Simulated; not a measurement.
Crystal: Ag3SI.

```xyz
5
Lattice="4.8900 0.0000 0.0000 0.0000 4.8900 0.0000 0.0000 0.0000 4.8900" Properties=species:S:1:pos:R:3 pbc="T T T"
I     0.0000    0.0000    0.0000
Ag    2.4450    0.0000    2.4450
Ag    0.0000    2.4450    2.4450
Ag    2.4450    2.4450    0.0000
S     2.4450    2.4450    2.4450
```

```yaml
Program: an electronic-structure code
Task: single point
Functional: PBE
Potentials_or_basis: built-in PAW
Cutoff: "420 eV (not typed: the program's choice for these potentials)"
k_mesh: 6 × 6 × 6
Occupations: fermi-dirac, width 0.05 eV
Spin: no spin polarisation
```

On this cell: pressure 3.3 GPa; largest force zero by symmetry; band gap on the k mesh 0.77 eV, indirect (least direct gap 1.01 eV).

The same run follows on a disturbed copy (atoms moved at random, drawn with an rms of 0.05 Å):

```
I Ag S
1.0
     4.89000    0.00000    0.00000
     0.00000    4.89000    0.00000
     0.00000    0.00000    4.89000
I Ag S
1 3 1
Direct
  0.00188 0.99585 0.00357
  0.50363 0.00053 0.49893
  0.00280 0.49865 0.50669
  0.49140 0.50068 0.00335
  0.50131 0.49846 0.50186
```

Task: What does the disturbed cell give?

Result: The energy moves by -0.1 meV/atom; pressure 3.3 GPa; largest force 0.144 eV/Å; band gap on the k mesh 0.77 eV, indirect (least direct gap 1.02 eV).

Forces in eV/Å, atoms in the order of the input:
```
I   -0.013  0.003 -0.009
Ag   0.017 -0.079 -0.011
Ag  -0.076 -0.001  0.023
Ag  -0.035  0.008 -0.069
S    0.108  0.068  0.067
```

Caveats: spin-orbit coupling is left out, which moves the levels of the heavy elements.

A k mesh can miss the band edges.

Cost: of two timed runs behind this (PBE single point; inputs of 5 atoms), the shorter took 2.8 s of wall time and the longer 23 s, on 2 threads of Arm Neoverse V2. Launch command: `dft run input.yaml --threads 2 --pin off --max-ram 5120MiB --backend cpu --events-out ev --progress --plain --runs-dir out`. The hosts were shared, so the times are rough. The program was a development build.
